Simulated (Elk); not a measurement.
**HfS₂ at several volumes, all electrons**

```xyz
3
Lattice="3.6397 0.0000 0.0000 -1.8198 3.1520 0.0000 0.0000 0.0000 6.0556" Properties=species:S:1:pos:R:3 pbc="T T T"
Hf    0.0000    0.0000    0.0000
S     1.8198    1.0507    4.6262
S     0.0000    2.1014    1.4294
```

Atoms are numbered in the order listed.

Conventional cell: a = 3.640 Å, b = 3.640 Å, c = 6.056 Å, α = 90.00°, β = 90.00°, γ = 120.00°. Hf (atom 1) has 6 S at 2.54 Å as nearest neighbours. S (atom 2) is surrounded by 3 Hf at 2.54 Å.

Structure from Materials Project entry mp-985829 (possibly hypothetical), not relaxed further.

No spin–orbit coupling, which matters for the heavy atoms here.

Computed with DFT, PBE, all-electron APW+lo, Dirac cores, scalar-relativistic bands in Elk 11.2.3 with local patches.

Settings: a Γ-centred 9×9×5 k mesh, Fermi–Dirac smearing of 0.0272 eV, R·Kmax = 8 on the mean sphere radius, lmax = 10, no spin polarisation; local orbitals for empty d or f shells were added to the species files; no run of a second program bears this one out, and levels, gaps and moments can depend on Elk's basis and start.

Sphere radii are held at Hf 2.47, S 1.94 bohr in all runs.

| run | gap on the k mesh (eV) | sphere charge Hf1 (e) | Vzz Hf1 (10²¹ V/m²) | sphere charge S2 (e) | Vzz S2 (10²¹ V/m²) |
| --- | --- | --- | --- | --- | --- |
| V/V(cell) = 0.94 | 1.12 | 69.629 | -3.15 | 13.782 | -0.37 |
| V/V(cell) = 0.96 | 1.15 | 69.588 | -2.80 | 13.770 | -0.44 |
| V/V(cell) = 0.98 | 1.18 | 69.550 | -2.47 | 13.759 | -0.51 |
| V/V(cell) = 0.99 | 1.19 | 69.531 | ? | 13.753 | -0.54 |
| V/V(cell) = 1 | 1.20 | 69.514 | ? | 13.748 | -0.57 |
| V/V(cell) = 1.01 | 1.21 | 69.496 | -2.02 | 13.743 | -0.60 |
| V/V(cell) = 1.02 | 1.22 | 69.480 | -1.87 | 13.738 | -0.63 |
| V/V(cell) = 1.04 | 1.24 | 69.448 | ? | 13.728 | -0.68 |
| V/V(cell) = 1.06 | 1.26 | 69.419 | -1.34 | 13.718 | -0.73 |

**Question.** Give the missing entry: row "V/V(cell) = 0.99", column "Vzz Hf1 (10²¹ V/m²)".

**Answer.** -2.32.

**Question.** Give the missing entry: row "V/V(cell) = 1", column "Vzz Hf1 (10²¹ V/m²)".

**Answer.** -2.16.

**Question.** Give the missing entry: row "V/V(cell) = 1.04", column "Vzz Hf1 (10²¹ V/m²)".

**Answer.** -1.60.

Time and hardware: 9 timed runs behind this (inputs of 3 atoms) needed 67 s to 2.1 min of wall time each (median 82 s), on one thread of Intel Xeon 6975P-C (Granite Rapids) or Intel Xeon Platinum 8488C (Sapphire Rapids). Launch command: `OMP_NUM_THREADS=1 elk`. The hosts were shared with other jobs.
